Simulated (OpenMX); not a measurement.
# Pb (C2/m) in OpenMX: reference runs

Reference runs on Pb: the cell as given and a disturbed copy.

Everything below comes from runs of OpenMX 3.8.5. Logs are shortened: lines on timing, memory, paths and dates and some standing lists are left out, and cuts for length are marked.

## 1. Starting point

The structure is monoclinic, space group C2/m (No. 12). The conventional cell has a = 6.077 Å, b = 3.501 Å, c = 6.452 Å, α = 90.00°, β = 109.14°, γ = 90.00°. Pb (site symmetry m) has 10 Pb at 3.34 to 3.51 Å as nearest neighbours.

This isn't the form of Pb at room conditions, which is fcc.

## 2. Single point, PBE

File Pb.dat:

```
System.CurrrentDirectory             ./
System.Name                          Pb
DATA.PATH                            ./DFT_DATA13
level.of.stdout                      1
level.of.fileout                     0
Species.Number                       1
<Definition.of.Atomic.Species
  Pb  Pb8.0-s3p2d2f1         Pb_PBE13
Definition.of.Atomic.Species>

Atoms.Number                         2
Atoms.SpeciesAndCoordinates.Unit     FRAC
<Atoms.SpeciesAndCoordinates
    1  Pb    0.9085084100    0.9085084100    0.7262922000   7.000  7.000
    2  Pb    0.0914915900    0.0914915900    0.2737078000   7.000  7.000
Atoms.SpeciesAndCoordinates>

Atoms.UnitVectors.Unit               Ang
<Atoms.UnitVectors
     3.0386068135   -1.7503199600    0.0000000000
     3.0386068135    1.7503199600    0.0000000000
    -2.1154626375    0.0000000000    6.0952248674
Atoms.UnitVectors>

scf.XcType                           GGA-PBE
scf.SpinPolarization                 off
scf.ElectronicTemperature            580.226
scf.energycutoff                     500.0
scf.maxIter                          100
scf.EigenvalueSolver                 band
scf.Kgrid                            9 9 5
scf.Mixing.Type                      rmm-diisk
scf.Init.Mixing.Weight               0.05
scf.Min.Mixing.Weight                0.001
scf.Max.Mixing.Weight                0.3
scf.Mixing.History                   25
scf.Mixing.StartPulay                8
scf.criterion                        1.0e-8
scf.stress.tensor                    on
MD.Type                              nomd
```

Potentials or basis: OpenMX 2013 PBE set, Pb8.0-s3p2d2f1, grid cutoff 500 Ry.

Started as:

```sh
> openmx Pb.dat -nt 1 > Pb.std
```

Pb.out:

```text
Required cutoff energy (Ryd) for 3D-grids = 500.0000
      Used cutoff energy (Ryd) for 3D-grids = 495.0058, 495.0058, 488.0818
  Num. of grids of a-, b-, and c-axes = 40, 40, 81

  Num.Grid1.    40
  Num.Grid2.    40
  Num.Grid3.    81

  Cell_Volume =    437.530354161069 (Bohr^3)
  GridVol     =      0.003376005819 (Bohr^3)
  Cell vectors (bohr) of the grid cell (gtv)
    gtv_a =  0.143553356614, -0.082690627919,  0.000000000000
    gtv_b =  0.143553356614,  0.082690627919,  0.000000000000
    gtv_c = -0.049353638567,  0.000000000000,  0.142201294298
    |gtv_a| =  0.165666249250
    |gtv_b| =  0.165666249250
    |gtv_c| =  0.150522389497

***********************************************************

***********************************************************
                  SCF history at MD= 1
***********************************************************

   SCF=   1  NormRD=  1.000000000000  Uele= -17.399633639242
   SCF=   2  NormRD=  0.562262142083  Uele= -17.444861720105
   SCF=   3  NormRD=  0.511381913955  Uele= -17.494856608811
   SCF=   4  NormRD=  0.322696653712  Uele= -17.681631439133
   SCF=   5  NormRD=  0.205034115085  Uele= -17.799581366952
   SCF=   6  NormRD=  0.131262558309  Uele= -17.874322493798
   SCF=   7  NormRD=  0.084783189850  Uele= -17.921826964799
   SCF=   8  NormRD=  0.055342778965  Uele= -17.952109316660
   SCF=   9  NormRD=  0.005415712214  Uele= -18.006179413075
   SCF=  10  NormRD=  0.002198742505  Uele= -18.007290396033
   SCF=  11  NormRD=  0.000097929984  Uele= -18.007045452050
   SCF=  12  NormRD=  0.000007640147  Uele= -18.007024396359
   SCF=  13  NormRD=  0.000005269877  Uele= -18.007026164246
   SCF=  14  NormRD=  0.000000113949  Uele= -18.007026562040
   SCF=  15  NormRD=  0.000000007086  Uele= -18.007026601965
   SCF=  16  NormRD=  0.000000001145  Uele= -18.007026600181

***********************************************************
        Total energy (Hartree) at MD = 1
***********************************************************

  Uele.        -18.007026600181

  Ukin.         70.717604941893
  UH0.       -1477.677503549531
  UH1.           0.004273893079
  Una.         -43.972793034931
  Unl.         -22.273107294950
  Uxc0.        -14.006931915911
  Uxc1.        -14.006931915911
  Ucore.      1371.524991279486
  Uhub.          0.000000000000
  Ucs.           0.000000000000
  Uzs.           0.000000000000
  Uzo.           0.000000000000
  Uef.           0.000000000000
  UvdW           0.000000000000
  Utot.       -129.690397596775

  Note:
[... 19 lines left out ...]
  (see also PRB 72, 045121(2005) for the energy contributions)

  Chemical potential (Hartree)      -0.153524608768

***********************************************************
           Eigenvalues (Hartree) of SCF KS-eq.
***********************************************************

   Chemical Potential (Hatree) =  -0.15352460876847
   Number of States            =  27.99999999999995
   Eigenvalues
              Up-spin           Down-spin

   kloop=0
   k1=  -0.44444 k2=  -0.44445 k3=  -0.40000

    1   -0.77417808873076  -0.77417808873076
    2   -0.77200278099802  -0.77200278099802
    3   -0.77092723525629  -0.77092723525629
    4   -0.76893080426158  -0.76893080426158
    5   -0.76711614447788  -0.76711614447788
    6   -0.76359590393801  -0.76359590393801
[... 14 lines left out ...]
   21    0.18665553214054   0.18665553214054
   22    0.39051949638822   0.39051949638822
   [... 30 higher levels ...]

   kloop=1
   k1=  -0.44444 k2=  -0.44445 k3=  -0.20000

    1   -0.77527700415157  -0.77527700415157
    2   -0.77130650976382  -0.77130650976382
    3   -0.77030920596096  -0.77030920596096
    4   -0.76846188245285  -0.76846188245285
    5   -0.76768797598753  -0.76768797598753
    6   -0.76423203727597  -0.76423203727597
[... 14 lines left out ...]
   21    0.25333788935618   0.25333788935618
   22    0.28827482987566   0.28827482987566
   [... 30 higher levels ...]

   [... 200 further k-points ...]

   kloop=202
   k1=   0.00000 k2=  -0.00000 k3=   0.00000

    1   -0.77314577451776  -0.77314577451776
    2   -0.76879893690409  -0.76879893690409
    3   -0.76861867515048  -0.76861867515048
    4   -0.76834201619737  -0.76834201619737
    5   -0.76831513490486  -0.76831513490486
    6   -0.76825750645579  -0.76825750645579
[... 14 lines left out ...]
   21    0.30583542002235   0.30583542002235
   22    0.33154116047706   0.33154116047706
   [... 30 higher levels ...]

***********************************************************
                   Mulliken populations
***********************************************************

  Total spin moment (muB)   0.000000000

                    Up spin      Down spin     Sum           Diff
      1   Pb      7.000000000  7.000000000  14.000000000   0.000000000
      2   Pb      7.000000000  7.000000000  14.000000000   0.000000000

 Sum of MulP: up   =    14.00000 down          =    14.00000
              total=    28.00000 ideal(neutral)=    28.00000

  Decomposed Mulliken populations

    1   Pb          Up spin      Down spin     Sum           Diff
            multiple
  s           0    0.925379291  0.925379291   1.850758583   0.000000000
   sum over m      0.925379291  0.925379291   1.850758583   0.000000000
  s           1   -0.000095638 -0.000095638  -0.000191276   0.000000000
   sum over m     -0.000095638 -0.000095638  -0.000191276   0.000000000
  s           2   -0.000970224 -0.000970224  -0.001940448   0.000000000
   sum over m     -0.000970224 -0.000970224  -0.001940448   0.000000000
   sum over m+mul  0.924313429  0.924313429   1.848626858   0.000000000
  px          0    0.328941270  0.328941270   0.657882539   0.000000000
  py          0    0.328959302  0.328959302   0.657918604   0.000000000
  pz          0    0.325826937  0.325826937   0.651653875   0.000000000
   sum over m      0.983727509  0.983727509   1.967455018   0.000000000
  px          1   -0.004183909 -0.004183909  -0.008367817   0.000000000
  py          1   -0.004158376 -0.004158376  -0.008316753   0.000000000
  pz          1   -0.002968929 -0.002968929  -0.005937858   0.000000000
   sum over m     -0.011311214 -0.011311214  -0.022622428   0.000000000
   sum over m+mul  0.972416295  0.972416295   1.944832591   0.000000000
  d3z^2-r^2   0    0.998273151  0.998273151   1.996546303   0.000000000
  dx^2-y^2    0    0.998845229  0.998845229   1.997690459   0.000000000
  dxy         0    0.998786701  0.998786701   1.997573403   0.000000000
  dxz         0    0.999193170  0.999193170   1.998386340   0.000000000
  dyz         0    0.999165439  0.999165439   1.998330878   0.000000000
   sum over m      4.994263691  4.994263691   9.988527382   0.000000000
  d3z^2-r^2   1    0.031117751  0.031117751   0.062235503   0.000000000
  dx^2-y^2    1    0.021733009  0.021733009   0.043466018   0.000000000
  dxy         1    0.021936257  0.021936257   0.043872514   0.000000000
  dxz         1    0.020313571  0.020313571   0.040627142   0.000000000
  dyz         1    0.020436177  0.020436177   0.040872354   0.000000000
   sum over m      0.115536766  0.115536766   0.231073531   0.000000000
   sum over m+mul  5.109800457  5.109800457  10.219600914   0.000000000
  f5z^2-3r^2  0   -0.000858973 -0.000858973  -0.001717946   0.000000000
  f5xz^2-xr^2 0   -0.001003716 -0.001003716  -0.002007432   0.000000000
  f5yz^2-yr^2 0   -0.000992462 -0.000992462  -0.001984924   0.000000000
  fzx^2-zy^2  0   -0.000881717 -0.000881717  -0.001763435   0.000000000
  fxyz        0   -0.000878416 -0.000878416  -0.001756833   0.000000000
  fx^3-3*xy^2 0   -0.000902235 -0.000902235  -0.001804469   0.000000000
  f3yx^2-y^3  0   -0.001012662 -0.001012662  -0.002025325   0.000000000
   sum over m     -0.006530181 -0.006530181  -0.013060363   0.000000000
   sum over m+mul -0.006530181 -0.006530181  -0.013060363   0.000000000

    2   Pb          Up spin      Down spin     Sum           Diff
            multiple
  s           0    0.925379291  0.925379291   1.850758583   0.000000000
   sum over m      0.925379291  0.925379291   1.850758583   0.000000000
  s           1   -0.000095638 -0.000095638  -0.000191276   0.000000000
   sum over m     -0.000095638 -0.000095638  -0.000191276   0.000000000
  s           2   -0.000970224 -0.000970224  -0.001940448   0.000000000
   sum over m     -0.000970224 -0.000970224  -0.001940448   0.000000000
   sum over m+mul  0.924313429  0.924313429   1.848626858   0.000000000
  px          0    0.328941270  0.328941270   0.657882539   0.000000000
  py          0    0.328959302  0.328959302   0.657918604   0.000000000
  pz          0    0.325826937  0.325826937   0.651653875   0.000000000
   sum over m      0.983727509  0.983727509   1.967455018   0.000000000
  px          1   -0.004183909 -0.004183909  -0.008367817   0.000000000
  py          1   -0.004158376 -0.004158376  -0.008316753   0.000000000
  pz          1   -0.002968929 -0.002968929  -0.005937858   0.000000000
   sum over m     -0.011311214 -0.011311214  -0.022622428   0.000000000
   sum over m+mul  0.972416295  0.972416295   1.944832591   0.000000000
  d3z^2-r^2   0    0.998273151  0.998273151   1.996546303   0.000000000
  dx^2-y^2    0    0.998845229  0.998845229   1.997690459   0.000000000
  dxy         0    0.998786701  0.998786701   1.997573403   0.000000000
  dxz         0    0.999193170  0.999193170   1.998386340   0.000000000
  dyz         0    0.999165439  0.999165439   1.998330878   0.000000000
   sum over m      4.994263691  4.994263691   9.988527382   0.000000000
  d3z^2-r^2   1    0.031117751  0.031117751   0.062235503   0.000000000
  dx^2-y^2    1    0.021733009  0.021733009   0.043466018   0.000000000
  dxy         1    0.021936257  0.021936257   0.043872514   0.000000000
  dxz         1    0.020313571  0.020313571   0.040627142   0.000000000
  dyz         1    0.020436177  0.020436177   0.040872354   0.000000000
   sum over m      0.115536766  0.115536766   0.231073531   0.000000000
   sum over m+mul  5.109800457  5.109800457  10.219600914   0.000000000
  f5z^2-3r^2  0   -0.000858973 -0.000858973  -0.001717946   0.000000000
  f5xz^2-xr^2 0   -0.001003716 -0.001003716  -0.002007432   0.000000000
  f5yz^2-yr^2 0   -0.000992462 -0.000992462  -0.001984924   0.000000000
  fzx^2-zy^2  0   -0.000881717 -0.000881717  -0.001763435   0.000000000
  fxyz        0   -0.000878416 -0.000878416  -0.001756833   0.000000000
  fx^3-3*xy^2 0   -0.000902235 -0.000902235  -0.001804469   0.000000000
  f3yx^2-y^3  0   -0.001012662 -0.001012662  -0.002025325   0.000000000
   sum over m     -0.006530181 -0.006530181  -0.013060363   0.000000000
   sum over m+mul -0.006530181 -0.006530181  -0.013060363   0.000000000

***********************************************************
       xyz-coordinates (Ang) and forces (Hartree/Bohr)
***********************************************************

<coordinates.forces
  2
    1    Pb     3.98476   0.00000   4.42691   0.000553503467 -0.000000023847 -0.001137894221
    2    Pb    -0.02300  -0.00000   1.66831  -0.000553503467  0.000000023847  0.001137894221
coordinates.forces>

***********************************************************
       Fractional coordinates of the final structure
***********************************************************

     1     Pb     0.90850841000000   0.90850841000000   0.72629220000000
     2     Pb     0.09149159000000   0.09149159000000   0.27370780000000
```

Wall time 2.3 min (1 thread of Arm Neoverse V2, shared host); peak memory 1.4 GiB.

What came out:

- Free energy: -3529.0635 eV
- Pressure: 1.1 GPa
- Largest force: 0.065 eV/Å
- Band gap on the k mesh: none (metal or under the smearing width)

Forces on the atoms (eV/Å):
```
Pb   0.028  0.000 -0.059
Pb  -0.028  0.000  0.059
```

Caveat: the basis of atomic orbitals isn't converged, which shifts pressures, moduli and gaps. The run has no spin-orbit coupling, so splittings on Pb are missing.

## 3. Single point, PBE (atoms moved at random, drawn with an rms of 0.05 Å)

Pb.dat: that of step 2 with these lines changed.

```diff
@@ -13,4 +13,4 @@
 <Atoms.SpeciesAndCoordinates
-    1  Pb    0.9085084100    0.9085084100    0.7262922000   7.000  7.000
-    2  Pb    0.0914915900    0.0914915900    0.2737078000   7.000  7.000
+    1  Pb    0.8992000000    0.9126090000    0.7288880000   7.000  7.000
+    2  Pb    0.0934150000    0.0824840000    0.2714710000   7.000  7.000
 Atoms.SpeciesAndCoordinates>
```

Potentials or basis: OpenMX 2013 PBE set, Pb8.0-s3p2d2f1, grid cutoff 500 Ry.

Started as:

```sh
> openmx Pb.dat -nt 1 > Pb.std
```

Pb.out:

```text
Required cutoff energy (Ryd) for 3D-grids = 500.0000
      Used cutoff energy (Ryd) for 3D-grids = 495.0058, 495.0058, 488.0818
  Num. of grids of a-, b-, and c-axes = 40, 40, 81

  Num.Grid1.    40
  Num.Grid2.    40
  Num.Grid3.    81

  Cell_Volume =    437.530354161069 (Bohr^3)
  GridVol     =      0.003376005819 (Bohr^3)
  Cell vectors (bohr) of the grid cell (gtv)
    gtv_a =  0.143553356614, -0.082690627919,  0.000000000000
    gtv_b =  0.143553356614,  0.082690627919,  0.000000000000
    gtv_c = -0.049353638567,  0.000000000000,  0.142201294298
    |gtv_a| =  0.165666249250
    |gtv_b| =  0.165666249250
    |gtv_c| =  0.150522389497

***********************************************************

***********************************************************
                  SCF history at MD= 1
***********************************************************

   SCF=   1  NormRD=  1.000000000000  Uele= -17.396504044605
   SCF=   2  NormRD=  0.561731264242  Uele= -17.441918710603
   SCF=   3  NormRD=  0.510942238271  Uele= -17.492035985527
   SCF=   4  NormRD=  0.322414205080  Uele= -17.679473641413
[... 217 lines left out ...]
  py          0    0.329168717  0.329168717   0.658337434   0.000000000
  pz          0    0.325382768  0.325382768   0.650765536   0.000000000
   sum over m      0.984240284  0.984240284   1.968480568   0.000000000
  px          1   -0.004245924 -0.004245924  -0.008491847   0.000000000
  py          1   -0.004248916 -0.004248916  -0.008497832   0.000000000
  pz          1   -0.002977729 -0.002977729  -0.005955458   0.000000000
   sum over m     -0.011472568 -0.011472568  -0.022945137   0.000000000
   sum over m+mul  0.972767715  0.972767715   1.945535431   0.000000000
  d3z^2-r^2   0    0.998202777  0.998202777   1.996405554   0.000000000
  dx^2-y^2    0    0.998844139  0.998844139   1.997688277   0.000000000
  dxy         0    0.998785001  0.998785001   1.997570003   0.000000000
  dxz         0    0.999188035  0.999188035   1.998376070   0.000000000
  dyz         0    0.999159980  0.999159980   1.998319961   0.000000000
   sum over m      4.994179932  4.994179932   9.988359863   0.000000000
  d3z^2-r^2   1    0.031267825  0.031267825   0.062535650   0.000000000
  dx^2-y^2    1    0.021679419  0.021679419   0.043358839   0.000000000
  dxy         1    0.021898873  0.021898873   0.043797746   0.000000000
  dxz         1    0.020247536  0.020247536   0.040495072   0.000000000
  dyz         1    0.020339929  0.020339929   0.040679858   0.000000000
   sum over m      0.115433583  0.115433583   0.230867165   0.000000000
   sum over m+mul  5.109613514  5.109613514  10.219227029   0.000000000
  f5z^2-3r^2  0   -0.000812519 -0.000812519  -0.001625039   0.000000000
  f5xz^2-xr^2 0   -0.001015752 -0.001015752  -0.002031503   0.000000000
  f5yz^2-yr^2 0   -0.001001775 -0.001001775  -0.002003550   0.000000000
  fzx^2-zy^2  0   -0.000884976 -0.000884976  -0.001769953   0.000000000
  fxyz        0   -0.000880560 -0.000880560  -0.001761121   0.000000000
  fx^3-3*xy^2 0   -0.000904281 -0.000904281  -0.001808562   0.000000000
  f3yx^2-y^3  0   -0.001010666 -0.001010666  -0.002021332   0.000000000
   sum over m     -0.006510530 -0.006510530  -0.013021060   0.000000000
   sum over m+mul -0.006510530 -0.006510530  -0.013021060   0.000000000

***********************************************************
       xyz-coordinates (Ang) and forces (Hartree/Bohr)
***********************************************************

<coordinates.forces
  2
    1    Pb     3.96344   0.02347   4.44274   0.000504024423 -0.000149458265 -0.002607955741
    2    Pb    -0.03980  -0.01913   1.65468  -0.000497466523  0.000124994836  0.002631329796
coordinates.forces>

***********************************************************
       Fractional coordinates of the final structure
***********************************************************

     1     Pb     0.89920000000000   0.91260900000000   0.72888800000000
     2     Pb     0.09341500000000   0.08248400000000   0.27147100000000
```

Pb.std:

```text
*******************************************************
 Welcome to OpenMX   Ver. 3.8.5
 Copyright (C), 2002-2014, T. Ozaki
 OpenMX comes with ABSOLUTELY NO WARRANTY.
 This is free software, and you are welcome to
 redistribute it under the constitution of the GNU-GPL.
*******************************************************
[... 210 lines left out ...]
  Uzs   =       0.000000000000
  Uzo   =       0.000000000000
  Uef   =       0.000000000000
  UvdW  =       0.000000000000
  Utot  =    -129.690273456020

*******************************************************
             MD or geometry opt. at MD = 1
*******************************************************

outputting data on grids to files...

The calculation was normally finished.
```

Wall time 2.4 min (1 thread of Arm Neoverse V2, shared host); peak memory 1.5 GiB.

What came out:

```yaml
Free_energy: -3529.0604 eV
Pressure: 1.0 GPa
Largest_force: 0.138 eV/Å
Band_gap_on_the_k_mesh: none (metal or under the smearing width)
```

Forces on the atoms (eV/Å):
```
Pb   0.026 -0.008 -0.134
Pb  -0.026  0.006  0.135
```

Caveat: the basis of atomic orbitals isn't converged, which shifts pressures, moduli and gaps. The run has no spin-orbit coupling, so splittings on Pb are missing.
